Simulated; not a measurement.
# InAg3 (Pm-3m): reference runs

Reference runs on InAg3: the cell as given and a disturbed copy.

Program: an electronic-structure code. These are calculated values, not measurements. Logs are shortened: lines on timing, memory, paths and dates and some standing lists are left out, and cuts for length are marked.

**1. Starting point**

The structure is cubic, space group Pm-3m (No. 221). Conventional cell: a = 4.144 Å, b = 4.144 Å, c = 4.144 Å, α = 90.00°, β = 90.00°, γ = 90.00°. In (site symmetry m-3m) has 12 Ag at 2.93 Å as nearest neighbours. Around Ag (site symmetry 4/mmm) lie 4 In at 2.93 Å and 8 Ag at 2.93 Å.

**2. Single point, PBE**

File input.yaml:

```yaml
crystal:
  lattice:
    - [4.144, 0.0, 0.0]
    - [0.0, 4.144, 0.0]
    - [0.0, 0.0, 4.144]
  atoms:
    - { symbol: In, position: [0.0, 0.0, 0.0] }
    - { symbol: Ag, position: [0.5, 0.5, 0.0] }
    - { symbol: Ag, position: [0.5, 0.0, 0.5] }
    - { symbol: Ag, position: [0.0, 0.5, 0.5] }
hamiltonian:
  xc: pbe
  pseudopotentials: { kind: paw }
kpoints:
  mp_grid: { grid: [7, 7, 7] }
scf:
  occupations: { method: fermi_dirac, width: 0.05 }
output:
  forces: true
  stress: true
  eigenvalues: true
  write_density: true
  write_potential: true
  elf: true
  volumetric_format: npy
```

Potentials or basis: built-in PAW.

Started as:

```
dft run input.yaml --threads 2 --pin off --max-ram 5120MiB --backend cpu --events-out ev --progress --plain --runs-dir out
```

The program printed:

```text
Warning: RAYON_NUM_THREADS=2 ignored (pool sized by the plan → 2); use --threads N
Engine: dft, x86_64-unknown-linux-gnu
Pseudopotentials: kind: paw
Pseudopotential: In, paw, valence charge 13, recommended cutoff 420 eV (normal), In.paw
Pseudopotential: Ag, paw, valence charge 19, recommended cutoff 420 eV (normal), Ag.paw
Functional definition: PBE
  parameter kappa = 0.804
  parameter beta = 0.06672455060314922
  exchange = pbe_x(kappa = kappa, mu = beta*pi^2/3)
  correlation = pbe_c(beta = beta)
Crystal: 4 atoms, lattice volume = 71.164 Å³
Basis set: ecut = 420 eV, 1357 PW (Γ), exchange–correlation on 60×60×60 points (8 copies of the dense FFT grid, shifted against one another)
Bands: 42, of which v1, the nominal top of the filled ones, is band 35 counted from 1 (34 counted from 0)
Symmetry: 48 space group operations
Space group: Pm-3m (ITA 221), of the structure as read, at distance tolerance 4.1e-5 Å
k-points: 20 of 343
Non-local potential: In, projectors of the file, l = 0: 2, l = 1: 2, l = 2: 2, l = 3: 2
Non-local potential: Ag, projectors of the file, l = 0: 3, l = 1: 2, l = 2: 2, l = 3: 1
PAW form: soft (Blöchl's): semilocal exchange-correlation on the pseudo side does not see the compensation charge
PAW one-centre angular grid: In, 590 points (default); XC on 64 Gauss nodes
PAW one-centre angular grid: Ag, 590 points (default); XC on 64 Gauss nodes
Initial density: superposition of atomic densities (neutral atoms: chi_scale 0, normalization atom), corrected by the library's trained network
Initial wavefunctions: pseudopotential atomic-orbital guess
Functional: x = pbe(κ = 0.804, μ = 0.2195149727645171), c = pbe(β = 0.06672455060314922)
SCF iter   1: F=—  HF=-28369.610245 eV  |F-HF|=—  |Δ(HF+E_count)|=         —  Δρ=1.67e-3  dr2=2.37e-3  ethr=1.77e-3  ⟨swp⟩=6.2  Hψ=2931  notcnv=0  defer=4
preconditioner: auto → Resta (q_TF=auto, 2.721 Å⁻¹)  ε∞=6.9  [insulator: Δε(μ)=0.203 eV  Ē_g=12.316 eV  σ=0.050 eV  W_gap=0.71  n_scr=26 (ndim 8)  ℏωp=29.9 eV  f_vac=0.000  D(μ)=0.71/eV (n_scr^D=0)  ε∞_Penn≈6.9]
SCF iter   2: F=—  HF=-28369.610882 eV  |F-HF|=—  |Δ(HF+E_count)|=   6.37e-4  Δρ=7.79e-4  dr2=4.36e-4  ethr=3.39e-6  ⟨swp⟩=2.2  Hψ=1445  notcnv=0  defer=20
SCF iter   3: F=—  HF=-28369.610867 eV  |F-HF|=—  |Δ(HF+E_count)|=   1.48e-5  Δρ=2.82e-4  dr2=7.34e-5  ethr=6.23e-7  ⟨swp⟩=1.9  Hψ=966  notcnv=0  defer=20
SCF iter   4: F=—  HF=-28369.610889 eV  |F-HF|=—  |Δ(HF+E_count)|=   2.20e-5  Δρ=5.21e-5  dr2=1.47e-6  ethr=1.05e-7  ⟨swp⟩=2.0  Hψ=1148  notcnv=0  defer=20
SCF iter   5: F=—  HF=-28369.610889 eV  |F-HF|=—  |Δ(HF+E_count)|=   3.51e-8  Δρ=1.37e-5  dr2=1.11e-7  ethr=2.10e-9  ⟨swp⟩=2.1  Hψ=1240  notcnv=0  defer=20
SCF iter   6: F=-28369.610889 eV  HF=-28369.610889 eV  |F-HF|=1.56e-9  |Δ(HF+E_count)|=   1.58e-8  Δρ=3.33e-6  dr2=7.86e-9  ethr=1.43e-10  ⟨swp⟩=11.2  Hψ=5272  notcnv=0
SCF 1 converged in 6 iterations: F = -28369.610889 eV  dr2 = 7.86e-9
SCF converged after 6 iterations
Free energy (F): -28369.610889 eV
Harris-Foulkes:  -28369.610889 eV  (|F-HF|=1.56e-9)
Internal energy: -28369.604717 eV  (E = F + TS)
E sigma→0 (E₀):  -28369.607803 eV
Entropy (-TS):   -0.006172 eV (-1.543 meV/atom)
Fermi energy:    16.788388 eV
--- Per-component energies (eV) ---
  E_band       = -704.175979
  E_kinetic    = 1826.945468
  E_local      = -7819.288660  (includes V_loc(G=0)·N_el)
  E_nonlocal   = 605.701357
  E_hartree    = 3512.720756
  E_xc         = -771.809600
  E_vxc        = -806.729401  (∫ρ·V_xc dr)
  E_paw        = -15860.022348  (= ΣΔE_a)
  E_vpaw       = -1536.242007  (= ΣTr[D̂ρ^β])
  E_aug_tail   = 0.001006  (compensation charges beyond the density's cutoff)
  E_ewald      = -9863.852695
  E_smearing   = -0.006172  (= −TS)
  E_closure    = -0.000000  (closes the sum)
  Σ components = -28369.610889   (vs F -28369.610889, Δ=0.00e0)
--- Forces (eV/Å), atoms counted from 1 ---
  atom   1  In    -0.00000000     0.00000000    -0.00000000
  atom   2  Ag     0.00000000    -0.00000000    -0.00000000
  atom   3  Ag     0.00000000    -0.00000000    -0.00000000
  atom   4  Ag     0.00000000     0.00000000    -0.00000000
  max |Σ_I F_I| component: 1.29e-28 eV/Å
--- Stress (GPa, compression-positive) ---
        6.173787      -0.000000      -0.000000
       -0.000000       6.173787       0.000000
        0.000000       0.000000       6.173787
  P = ⅓ Tr σ = 6.1738 GPa (61.738 kbar)
--- Band table (eV; the first three rows and the last of 20) ---
  k-point 0: bands = ["-75.6412", "-75.6274", "-75.6274", "-39.1610", "-39.1610", "-39.1610", "-39.1267", "-39.1267", "-39.1267", "-39.0392", "-39.0392", "-39.0392", "1.9569", "1.9569", "1.9931", "1.9931", "1.9931", "7.3611", "10.0393", "10.6898", "10.6898", "10.6898", "10.9067", "10.9067", "12.2496", "12.2496", "12.2496", "12.8665", "12.8665", "13.2071", "13.4972", "13.4972", "13.4972", "16.5537", "16.5537", "16.5537", "19.8824", "21.5860", "21.5860", "24.9663", "24.9663", "24.9663"]
  k-point 1: bands = ["-75.6406", "-75.6280", "-75.6274", "-39.1588", "-39.1588", "-39.1577", "-39.1273", "-39.1273", "-39.1268", "-39.0428", "-39.0408", "-39.0408", "1.9618", "1.9724", "1.9945", "1.9969", "1.9969", "7.5556", "10.1426", "10.7143", "10.7485", "10.7485", "10.8684", "11.0062", "12.1589", "12.1589", "12.2121", "12.7631", "12.8618", "13.1241", "13.2470", "13.2470", "13.4974", "15.3918", "17.0428", "17.0428", "20.2631", "21.6433", "22.6630", "24.5359", "24.6140", "24.6140"]
  k-point 2: bands = ["-75.6390", "-75.6296", "-75.6274", "-39.1531", "-39.1531", "-39.1494", "-39.1294", "-39.1294", "-39.1271", "-39.0518", "-39.0445", "-39.0445", "1.9727", "1.9975", "2.0054", "2.0054", "2.0075", "8.1167", "10.4063", "10.7055", "10.7741", "10.9038", "10.9038", "11.2757", "11.9720", "11.9720", "12.1231", "12.4914", "12.7728", "12.7728", "12.8012", "12.9412", "13.4979", "13.6857", "18.1978", "18.1978", "20.3199", "21.8402", "23.2386", "23.2386", "23.5673", "24.0567"]
  k-point 19: bands = ["-75.6324", "-75.6317", "-75.6317", "-39.1713", "-39.1707", "-39.1707", "-39.1353", "-39.0963", "-39.0963", "-39.0958", "-39.0243", "-39.0243", "1.9646", "1.9646", "1.9651", "2.0706", "2.0706", "9.0459", "10.6278", "10.7489", "10.7489", "11.4970", "11.4970", "11.5893", "12.1117", "12.3141", "12.3141", "12.4162", "12.4162", "13.0200", "13.0200", "13.2821", "13.7943", "14.8270", "14.8270", "15.6996", "17.0173", "18.9395", "18.9395", "19.8261", "29.7902", "29.7902"]
```

Wall time 3 s (2 threads of AMD EPYC 7B13 (Zen 3), shared host); peak memory 0.44 GiB.

What came out:

* Free energy: -28369.6109 eV
* Pressure: 6.2 GPa
* Band gap on the k mesh: none (metal or under the smearing width)

Levels at points of the mesh, in eV from the Fermi level:
| k point | band 31 | band 32 | band 33 | band 34 | band 35 | band 36 | band 37 | band 38 | band 39 | band 40 |
| --- | --- | --- | --- | --- | --- | --- | --- | --- | --- | --- |
| (0.00, 0.00, 0.00) | -3.29 | -3.29 | -3.29 | -0.23 | -0.23 | -0.23 | 3.09 | 4.80 | 4.80 | 8.18 |

**3. Single point, PBE (atoms moved at random, drawn with an rms of 0.05 Å)**

File input.yaml:

```yaml
crystal:
  lattice:
    - [4.144, 0.0, 0.0]
    - [0.0, 4.144, 0.0]
    - [0.0, 0.0, 4.144]
  atoms:
    - { symbol: In, position: [-0.007937, 0.003, 0.001455] }
    - { symbol: Ag, position: [0.486845, 0.48688, 0.009199] }
    - { symbol: Ag, position: [0.498267, 0.003113, 0.507948] }
    - { symbol: Ag, position: [-0.007593, 0.501924, 0.503408] }
hamiltonian:
  xc: pbe
  pseudopotentials: { kind: paw }
kpoints:
  mp_grid: { grid: [7, 7, 7] }
scf:
  occupations: { method: fermi_dirac, width: 0.05 }
output:
  forces: true
  stress: true
  eigenvalues: true
```

Potentials or basis: built-in PAW.

Started as:

```
dft run input.yaml --threads 2 --pin off --max-ram 5120MiB --backend cpu --events-out ev --progress --plain --runs-dir out
```

Run time: 14 s. Hardware: 2 threads of AMD EPYC 7B13 (Zen 3), shared host; peak memory 0.65 GiB.

Results (log left out):

```
Free energy            : -28369.5957 eV
Pressure               : 6.3 GPa
Largest force          : 0.349 eV/Å
Band gap on the k mesh : none (metal or under the smearing width)
```

Forces in eV/Å, atoms in the order of the input:
```
In   0.010 -0.207  0.089
Ag   0.093  0.330 -0.064
Ag  -0.107 -0.190 -0.052
Ag   0.004  0.066  0.027
```

Levels at points of the mesh, in eV from the Fermi level:
| k point | band 33 | band 34 | band 35 | band 36 | band 37 | band 38 |
| --- | --- | --- | --- | --- | --- | --- |
| (0.00, 0.00, 0.00) | -3.29 | -0.23 | -0.23 | -0.22 | 3.09 | 4.79 |
